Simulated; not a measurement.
# SrRh2: a single point and what it writes

Aim: for SrRh2, a crystal from a database, its volume scaled a little, find whether it is a metal or has a gap, how the charge is shared and how far the cell is from equilibrium. The atoms and the cell stay fixed.

The COD entry's cell or inner coordinates are ideal or old and differ from later refinements, so a difference from it is no clean test against experiment.

Program: an electronic-structure code. Level of theory: DFT, r2SCAN, no spin polarisation, plane waves, PAW. These are calculated values, not measurements.

### Step 1. The structure

The structure is cubic, space group Fd-3m (No. 227). The conventional cell has a = 7.639 Å, b = 7.639 Å, c = 7.639 Å, α = 90.00°, β = 90.00°, γ = 90.00°. Rh (site symmetry -3m) is surrounded by 6 Rh at 2.70 Å. Around Sr (site symmetry -43m) lie 12 Rh at 3.17 Å and 4 Sr at 3.31 Å.

Coordinates:

```xyz
6
Lattice="0.0000 3.8196 3.8196 3.8196 0.0000 3.8196 3.8196 3.8196 0.0000" Properties=species:S:1:pos:R:3 pbc="T T T"
Rh    4.7745    4.7745    4.7745
Rh    4.7745    2.8647    2.8647
Rh    2.8647    2.8647    4.7745
Rh    2.8647    4.7745    2.8647
Sr    0.0000    0.0000    0.0000
Sr    1.9098    1.9098    1.9098
```

Its first density is an earlier solution for the same cell, read from a checkpoint.

### Step 2. Self-consistent run

Contents of input.yaml:

```yaml
crystal:
  lattice:
    - [0.0, 3.819575, 3.819575]
    - [3.819575, 0.0, 3.819575]
    - [3.819575, 3.819575, 0.0]
  atoms:
    - { symbol: Rh, position: [0.625, 0.625, 0.625] }
    - { symbol: Rh, position: [0.125, 0.625, 0.625] }
    - { symbol: Rh, position: [0.625, 0.625, 0.125] }
    - { symbol: Rh, position: [0.625, 0.125, 0.625] }
    - { symbol: Sr, position: [0.0, 0.0, 0.0] }
    - { symbol: Sr, position: [0.25, 0.25, 0.25] }
  symmetry: { tolerance: 0.0003 }
kpoints:
  mp_grid: { grid: [8, 8, 8], shift: [0, 0, 0] }
  band_path:
    path:
      - [0.375, 0.375, 0.75]
      - [0.0, 0.0, 0.0]
      - [0.5, 0.5, 0.5]
      - [0.5, 0.25, 0.75]
      - [0.5, 0.0, 0.5]
    npoints: 13
magnetization:
  spin_polarized: false
scf:
  occupations: { method: gaussian, width: 0.0897 }
  lower_state_search: "off"
  max_iter: 200
hamiltonian:
  pseudopotentials: { kind: paw }
  xc: r2scan
basis:
  ecutwfc: 500
  fft_grid_basis: typed
output:
  forces: true
  stress: true
  eigenvalues: true
  bader: true
  populations: true
  elf: true
  write_potential: true
  volumetric_format: npy
  dos:
    e_range: [-12, 8]
    de: 0.05
    projected: { site_lists: { Rh: [Rh], Sr: [Sr] } }
checkpoint:
  read: saved_state
```

**Question.** What will these runs give? Wanted: largest force; pressure; character; Bader charges.

As calculated:

```
                                                 quantity                 value
                                            largest force            0.000 eV/Å
                                                 pressure               2.5 GPa
           formation energy (elements from separate runs)         -0.27 eV/atom
                                                character                 metal
density of states, mean within 0.25 eV of the Fermi level   5.7 per eV per cell
                                            Bader charges  Rh -0.64, Sr +1.28 e
```

**Reading.** Bands cross the Fermi level: a metal; within 0.25 eV of the Fermi level the density of states averages 5.7 per eV per cell, mostly Rh d (87 %). Against the elements' reference phases (Rh fcc, Sr fcc; separate runs with the same functional) the formation energy is -0.27 eV per atom, so it is bound against them, though other compounds may compete. Sr loses most charge (+1.28 e on average) and Rh gains most (-0.64 e). The pressure of 2.5 GPa says the cell is too small.

Cost: the run behind this (6 atoms in its input) took 86 s (wall time) on one thread (processor not recorded). The program was a development build.
